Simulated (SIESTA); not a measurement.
LaSe: equation of state with PBE

Crystal: LaSe.

```
La Se
1.0
     0.00000    3.03000    3.03000
     3.03000    0.00000    3.03000
     3.03000    3.03000    0.00000
La Se
1 1
Cartesian
  0.0000 0.0000 0.0000
  3.0300 3.0300 3.0300
```

```yaml
Program: SIESTA 5.4.2
Task: equation of state
Functional: PBE
Potentials_or_basis: PseudoDojo 0.4 standard (PBE files)
Basis: DZP (energy shift 0.003 Ry; two zetas on semicore shells)
Grid_cutoff: 800 Ry
Energy_shift: 0.003 Ry
k_mesh: 8 × 8 × 8
Occupations: fermi-dirac, width 0.05 eV
Spin: no spin polarisation
```

| Quantity | Value |
| --- | --- |
| Equilibrium volume | 29.69 Å³/atom (rough: see the caveat) |
| Bulk modulus | 63 GPa (rough) |

Energy against volume, from the lowest point:
```tsv
volume (Å³/atom)	energy (meV/atom)
26.149	105.53
26.705	71.88
27.262	45.79
27.818	26.00
28.374	12.02
28.931	4.03
29.487	0.00
```

All runs of the series together: 8.7 min on 1 thread of AMD EPYC 7R43 64-Core Processor (Zen 3), on a shared host.

Caveat: the minimum lies near or beyond the end of the volumes run; the basis of atomic orbitals isn't converged, which shifts pressures, moduli and gaps. The run has no spin-orbit coupling, so splittings on La are missing.
